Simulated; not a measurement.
Structure from Materials Project entry mp-1018029 (possibly hypothetical), not relaxed further.

An input for CuPd: DFT, PBEsol, PAW with the program's default frozen-core files, fully relativistic files with spin-orbit coupling. The PAW files were made with PBE; their cores are remade for this functional.

```yaml
crystal:
  lattice:
    - [2.98041717, 0.0, 0.0]
    - [0.0, 2.98041717, 0.0]
    - [0.0, 0.0, 2.98041717]
  atoms:
    - { symbol: Cu, position: [0.0, 0.0, 0.0] }
    - { symbol: Pd, position: [0.5, 0.5, 0.5] }
kpoints:
  mp_grid: { grid: [12, 12, 12] }
  band_path:
    path:
      - [0.0, 0.0, 0.0]
      - [0.0, 0.5, 0.0]
      - [0.5, 0.5, 0.0]
      - [0.0, 0.0, 0.0]
      - [0.5, 0.5, 0.5]
      - [0.0, 0.5, 0.0]
      - [0.5, 0.5, 0.5]
      - [0.5, 0.5, 0.0]
    npoints: 5
scf:
  occupations: { method: fermi_dirac, width: 0.08 }
hamiltonian:
  xc: pbesol
  pseudopotentials: { kind: paw_fr }
output:
  forces: true
  stress: true
  eigenvalues: true
  efg: { contact_densities: true }
magnetization:
  noncollinear: true
  spin_orbit: true
```

Set-up and iterations as logged by the program (the results part is left out, to be predicted):

```
Engine: dft
Pseudopotentials: kind: paw_fr
Pseudopotential: Cu, paw_fr, valence charge 19, recommended cutoff 420 eV (normal)#standard-fr
Pseudopotential: Pd, paw_fr, valence charge 18, recommended cutoff 420 eV (normal)#standard-fr
Functional definition: PBEsol
  exchange = pbesol_x
  correlation = pbesol_c
non-collinear run that drives no moment, with spin-orbit: no starting moment large enough to seed its density (crystal.atoms[].spin), no starting occupations that ask for one, no magnetisation constraint and no magnetic field, so the semilocal B_xc is pinned to zero
Crystal: 2 atoms, lattice volume = 26.475 Å³
Basis set: ecut = 420 eV, 485 PW (Γ), exchange–correlation on 40×40×40 points (8 copies of the dense FFT grid, shifted against one another)
Bands: 46, of which v1, the nominal top of the filled ones, is band 37 counted from 1 (36 counted from 0)
Symmetry: 48 space group operations + 48 with time reversal
Magnetic group: BNS 221.93 (UNI 1595), of the structure as read, at distance tolerance 3.0e-5 Å
k-points: 84 of 1728
Projection manifold: j_resolved (fully-relativistic pseudo-atomic orbitals)
Non-local potential: Cu, projectors of the file, l = 0: 3, l = 1: 4, l = 2: 6, l = 3: 2
Non-local potential: Pd, projectors of the file, l = 0: 2, l = 1: 4, l = 2: 4, l = 3: 2
PAW form: soft (Blöchl's): semilocal exchange-correlation on the pseudo side does not see the compensation charge
PAW frozen core: Cu, regenerated for the run's functional, and the local potential with it (the file was generated under x = pbe(κ = 0.804, μ = 0.2195149727645171), c = pbe(β = 0.06672455060314922))
PAW frozen core: Pd, regenerated for the run's functional, and the local potential with it (the file was generated under x = pbe(κ = 0.804, μ = 0.2195149727645171), c = pbe(β = 0.06672455060314922))
PAW one-centre angular grid: Cu, 590 points (default); XC on 64 Gauss nodes
PAW one-centre angular grid: Pd, 590 points (default); XC on 64 Gauss nodes
Initial density: superposition of atomic densities (chi_scale 0.1, normalization cell, long waves kept (reshape's long-wave potential 0.00 eV rms))
Initial wavefunctions: pseudopotential atomic-orbital guess
Functional: x = pbesol(κ = 0.804, μ = 0.12345679012345678), c = pbesol(β = 0.046)
SCF iter   1: F=—  HF=-13501.444411 eV  |F-HF|=—  |Δ(HF+E_count)|=         —  Δρ=2.26e-1  dr2=1.77e1  dr2_m=0.00e0 (ungated)  ethr=3.10e-3  |m|>n=0.0e0 m-floor=0.0e0 τ_xc=0.0e0  β_m=0.30  ⟨swp⟩=7.6  Hψ=9247  notcnv=0  defer=22
SCF iter   2: F=—  HF=-13498.727713 eV  |F-HF|=—  |Δ(HF+E_count)|=    2.72e0  Δρ=1.11e-1  dr2=3.37e0  dr2_m=0.00e0 (ungated)  ethr=3.10e-3  |m|>n=0.0e0 m-floor=0.0e0 τ_xc=0.0e0  β_m=0.40  ⟨swp⟩=2.3  Hψ=3708  notcnv=0  defer=202
SCF iter   3: F=—  HF=-13498.318749 eV  |F-HF|=—  |Δ(HF+E_count)|=   4.09e-1  Δρ=8.58e-2  dr2=1.46e0  dr2_m=0.00e0 (ungated)  ethr=3.10e-3  |m|>n=0.0e0 m-floor=0.0e0 τ_xc=0.0e0  β_m=0.32  ⟨swp⟩=2.0  Hψ=3908  notcnv=0  defer=210
SCF iter   4: F=—  HF=-13498.029946 eV  |F-HF|=—  |Δ(HF+E_count)|=   2.89e-1  Δρ=3.52e-2  dr2=1.67e-1  dr2_m=0.00e0 (ungated)  ethr=3.10e-3  |m|>n=0.0e0 m-floor=0.0e0 τ_xc=0.0e0  β_m=0.46  ⟨swp⟩=2.0  Hψ=2965  notcnv=0  defer=214
SCF iter   5: F=—  HF=-13498.038290 eV  |F-HF|=—  |Δ(HF+E_count)|=   8.34e-3  Δρ=4.75e-3  dr2=3.66e-3  dr2_m=0.00e0 (ungated)  ethr=4.51e-4  |m|>n=0.0e0 m-floor=0.0e0 τ_xc=0.0e0  β_m=0.52  ⟨swp⟩=2.0  Hψ=3425  notcnv=0  defer=214
SCF iter   6: F=—  HF=-13498.038987 eV  |F-HF|=—  |Δ(HF+E_count)|=   6.97e-4  Δρ=2.61e-3  dr2=1.30e-3  dr2_m=0.00e0 (ungated)  ethr=9.90e-6  |m|>n=0.0e0 m-floor=0.0e0 τ_xc=0.0e0  β_m=0.60  ⟨swp⟩=2.0  Hψ=2641  notcnv=0  defer=214
SCF iter   7: F=—  HF=-13498.038999 eV  |F-HF|=—  |Δ(HF+E_count)|=   1.21e-5  Δρ=3.65e-4  dr2=2.80e-5  dr2_m=0.00e0 (ungated)  ethr=3.52e-6  |m|>n=0.0e0 m-floor=0.0e0 τ_xc=0.0e0  β_m=0.65  ⟨swp⟩=1.1  Hψ=1838  notcnv=0  defer=214
SCF iter   8: F=—  HF=-13498.038991 eV  |F-HF|=—  |Δ(HF+E_count)|=   8.26e-6  Δρ=3.90e-5  dr2=1.28e-7  dr2_m=0.00e0 (ungated)  ethr=7.56e-8  |m|>n=0.0e0 m-floor=0.0e0 τ_xc=0.0e0  β_m=0.79  ⟨swp⟩=2.2  Hψ=2702  notcnv=0  defer=214
SCF iter   9: F=-13498.038991 eV  HF=-13498.038991 eV  |F-HF|=1.43e-8  |Δ(HF+E_count)|=   7.20e-9  Δρ=7.21e-6  dr2=1.91e-8  dr2_m=0.00e0 (ungated)  ethr=2.70e-10  |m|>n=0.0e0 m-floor=0.0e0 τ_xc=0.0e0  ⟨swp⟩=9.5  Hψ=7721  notcnv=0
```

Spin polarisation is left out, and whether a magnetic state lies lower isn't shown here.

Question: What pressure will this run report?

Answer: -3.33 GPa (positive in compression).

Question: Is there a band gap?

Answer: none: bands cross the Fermi level, a metal.

Cost: the run behind this (2 atoms in its input) took 29 s of wall time on one thread (processor not recorded). The program was a development build.
